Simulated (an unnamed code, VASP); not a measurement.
**Two plane-wave programs on Cu3O2**

```
CELL_PARAMETERS angstrom
-2.02298 2.02298 3.67362
2.02298 -2.02298 3.67362
2.02298 2.02298 -3.67362
ATOMIC_POSITIONS crystal
Cu 0.00000 0.00000 0.00000
Cu 0.75000 0.25000 0.50000
Cu 0.25000 0.75000 0.50000
O 0.50000 0.00000 0.50000
O 0.00000 0.50000 0.50000
```

The cell comes from a database or a generator and needn't be the stable form of this composition.

Alike in both runs: functional LDA; k mesh 9 × 9 × 9; occupations fermi-dirac, width 0.05 eV; no spin polarisation.

```csv
,VASP,unnamed code
version,VASP 6.6.1,unnamed code
potentials or method,"VASP PAW LDA potentials, release 64 (Cu, O)",unnamed-code PAW
plane-wave cutoff (eV),520,420
valence electrons in the cell,45,69
task,single point,band structure
```

|  | VASP | unnamed code | unnamed code less VASP |
| --- | --- | --- | --- |
| gap on the k mesh at the Fermi level (eV) | none | none | - |
| pressure (GPa) | -10.8 | -11.8 | -1.02 |
| largest component of the traceless stress (GPa) | 4.65 | 5.56 | +0.912 |

A gap of «none» marks a metal or a gap that the smearing closes. The two sets of potentials don't hold the same shells in valence.

Caveats: an odd number of electrons without spin polarisation forces a metal; a magnetic or distorted state may lie lower; the run has no spin polarisation; semilocal functionals often make such compounds metallic where correlation or magnetic order opens a gap, which also shifts bond lengths; the pressure holds a Pulay correction of +0.6 GPa for the finite cutoff (unnamed code); the PAW data sets come from PBE, with cores solved anew for the run's functional, which leaves a small shift of forces and pressure (unnamed code).

Cost of the runs:

- unnamed code: 19 s of wall time on 2 threads of an Arm Neoverse V1, started by `dft run input.yaml --threads 2 --pin off --max-ram 5632MiB --backend cpu --events-out ev --progress --plain --runs-dir out`.

Each run was timed once on a shared host, so it is rough. A run may also have computed things that aren't shown. The unnamed code was a development build.
